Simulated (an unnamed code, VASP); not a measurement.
**GaAs: VASP beside the unnamed code**

File INCAR:

```
SYSTEM = GaAs
  ALGO = Normal
  EDIFF = 1E-7
  EDIFFG = -0.02
  ENCUT = 600
  GGA = PS
  IBRION = 2
  ISIF = 3
  ISMEAR = -1
  IVDW = 13
  LASPH = .True.
  LCHARG = .False.
  LREAL = .False.
  LWAVE = .False.
  NELM = 80
  NSW = 60
  PREC = Accurate
  SIGMA = 0.05
```

Contents of KPOINTS:

```
k-points
0
Gamma
  8 8 4
  0 0 0
```

The input POSCAR:

```
GaAs
1.0
    3.9935904432      0.0000000000      0.0000000000
   -1.9967952216      3.4585507761      0.0000000000
    0.0000000000      0.0000000000      6.5861091900
As Ga
2 2
Direct
    0.6666666667      0.3333333333      0.8740159000
    0.3333333333      0.6666666667      0.3740159000
    0.6666666667      0.3333333333      0.4999841000
    0.3333333333      0.6666666667      0.9999841000
```

File input.yaml:

```yaml
crystal:
  lattice:
    - [3.9935904432, 0.0, 0.0]
    - [-1.9967952216, 3.4585507761, 0.0]
    - [0.0, 0.0, 6.58610919]
  atoms:
    - { symbol: As, position: [0.6666666667, 0.3333333333, 0.8740159] }
    - { symbol: As, position: [0.3333333333, 0.6666666667, 0.3740159] }
    - { symbol: Ga, position: [0.6666666667, 0.3333333333, 0.4999841] }
    - { symbol: Ga, position: [0.3333333333, 0.6666666667, 0.9999841] }
hamiltonian:
  xc: pbesol
  pseudopotentials: { kind: paw }
  dispersion: d4
kpoints:
  mp_grid: { grid: [8, 8, 4] }
scf:
  occupations: { method: fermi_dirac, width: 0.05 }
output:
  forces: true
  stress: true
  write_density: true
  write_potential: true
  elf: true
  volumetric_format: npy
relax:
  f_tol: 0.01
  max_steps: 40
  cell: { stress_tol: 0.05 }
```

Measurements of this composition are mostly on another form, of space group No. 216.

Alike in both runs: task relaxation of cell and atoms; functional PBEsol; dispersion D4; k mesh 8 × 8 × 4; occupations fermi-dirac, width 0.05 eV; no spin polarisation.

|  | VASP | unnamed code |
| --- | --- | --- |
| version | VASP 6.6.1 | unnamed code |
| potentials or method | VASP PAW PBE potentials, release 64 (As, Ga_d) | unnamed-code PAW |
| plane-wave cutoff (eV) | 600 | 420 |
| valence electrons in the cell | 36 | 56 |

VASP gave:

| Item | Value |
| --- | --- |
| gap on the k mesh at the Fermi level, each at its own relaxed structure (eV) | 0.60 |
| relaxed volume (Å³/atom) | 22.17 |
| relaxed cell length with the largest relative difference (Å) | 3.961 |
| energy change over the relaxation (meV/atom) | -3 |

What did the unnamed code give for the same quantities?

gap on the k mesh at the Fermi level, each at its own relaxed structure (eV): 0.60; relaxed volume (Å³/atom): 22.12; relaxed cell length with the largest relative difference (Å): 3.957; energy change over the relaxation (meV/atom): -4.

The two sets of potentials don't hold the same shells in valence.

Caveats: the PAW data sets were made with another functional, which shifts forces and pressure a little (VASP); the plane-wave basis is chosen anew once the cell has moved, so the energies of steps on either side of that aren't comparable (unnamed code); the PAW data sets come from PBE, with cores solved anew for the run's functional, which leaves a small shift of forces and pressure (unnamed code). A k mesh can miss the band edges.

Cost of the runs:

- unnamed code: 46 s of wall time on 2 threads of an Intel Xeon at 2.5 GHz (Skylake/Cascade Lake), started by `dft run input.yaml --threads 2 --pin off --max-ram 5632MiB --backend cpu --events-out ev --progress --plain --runs-dir out`.

Each time is that of a single run on a shared host, so it is rough. The unnamed code's time covers its whole relaxation, of 4 steps. The unnamed code was a development build. These times show the scale of the cost.
